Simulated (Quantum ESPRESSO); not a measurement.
## CSO under changes of volume

One of the cells (25.353 Å³/atom); the others are scaled copies at fixed shape and fractional positions:

```
S O C
1.0
     3.29399    1.90179    2.02352
    -3.29399    1.90179    2.02352
     0.00000   -3.80357    2.02352
S O C
1 1 1
Direct
  0.54100 0.54100 0.54100
  0.99149 0.99149 0.99149
  0.79770 0.79770 0.79770
```

The cell comes from a database or a generator and needn't be the stable form of this composition.

* Program: Quantum ESPRESSO 7.5
* Functional: LDA
* Potentials or basis: GBRV 1.5 LDA
* Cutoff: 612 eV
* Density cutoff: 4898 eV
* k mesh: 7 × 7 × 7
* Occupations: fermi-dirac, width 0.05 eV
* Spin: no spin polarisation

```csv
volume (Å³/atom),energy over the lowest point (meV/atom),pressure (GPa),gap on the mesh (eV)
23.831,4.17,2.0,4.92
24.338,0.00,0.5,4.88
24.845,0.49,-0.9,4.83
25.353,5.19,-2.2,4.79
25.860,13.71,-3.3,4.74
26.367,25.67,-4.4,4.70
26.874,?,?,?
```

Task: What does the run at 26.874 Å³/atom give?

Result: Energy over the lowest point 40.73 meV/atom; pressure -5.3 GPa; gap on the mesh 4.66 eV.

Worked out: A Birch-Murnaghan fit of order 3 (a polynomial in V^(-2/3)) to the other rows has its minimum at 24.53 Å³/atom with B0 = V·E''(V) = 68 GPa and B' = 3.8 at fixed shape and positions, which overstates the stiffness. It gives 40.76 meV/atom at 26.874 Å³/atom, against the run's 40.73, and -dE/dV = -5.2 GPa, against -5.3. A straight line through the other rows of the gap, of slope -2.2 eV per unit of ln V, extrapolates to 4.66 eV, against the run's 4.66.

Energies are extrapolated to zero smearing.

Caveats: an odd mesh through Γ misses points on the zone boundary, where band edges often lie.

Time and hardware: 7 timed runs behind this (LDA single point; inputs of 3 atoms) took 15 to 16 s of wall time each (median 16 s), on 2 MPI ranks of Arm Neoverse V2. Launch command: `OMP_NUM_THREADS=1 mpirun -n 2 pw.x -nk 2 -in pw.in > pw.out`. The hosts were shared, so the times are rough.
